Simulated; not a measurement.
RbAu: the effect of functional

The system is RbAu.

```xyz
2
Lattice="4.1519 0.0000 0.0000 0.0000 4.1519 0.0000 0.0000 0.0000 4.1519" Properties=species:S:1:pos:R:3 pbc="T T T"
Au    0.0000    0.0000    0.0000
Rb    2.0760    2.0760    2.0760
```

The cell isn't the ideal one: volume scaled by 1.04.

Alike in all runs:

* Program: an electronic-structure code
* Task: single point
* Potentials or basis: all-electron LAPW, scalar-relativistic
* Cutoff: 127 eV (chosen from the basis error)
* Basis error allowed: 0.001 eV/atom
* k mesh: 7 × 7 × 7
* Occupations: fermi-dirac, width 0.05 eV
* Spin: no spin polarisation

```tsv
functional	gap on the mesh (eV)	pressure (GPa)
LDA	1.06	-2.6
PBEsol	1.07	-1.2
r2SCAN	?	?
```

Problem. What does the run with functional r2SCAN give?

Solution. gap on the mesh 1.40 eV; pressure -0.6 GPa.

Caveats: spin-orbit coupling is left out, which moves the levels of the heavy elements; an odd mesh through Γ misses points on the zone boundary, where band edges often lie.

Wall-clock times with 2 atoms in the input: LDA single point, 7.1 s; r2SCAN single point, 9 s; PBEsol single point, 9.8 s. They ran on one thread of Intel Xeon at 2.7 GHz. The times give a sense of scale, and aren't a controlled comparison. The hosts were shared, and the program was a development build.
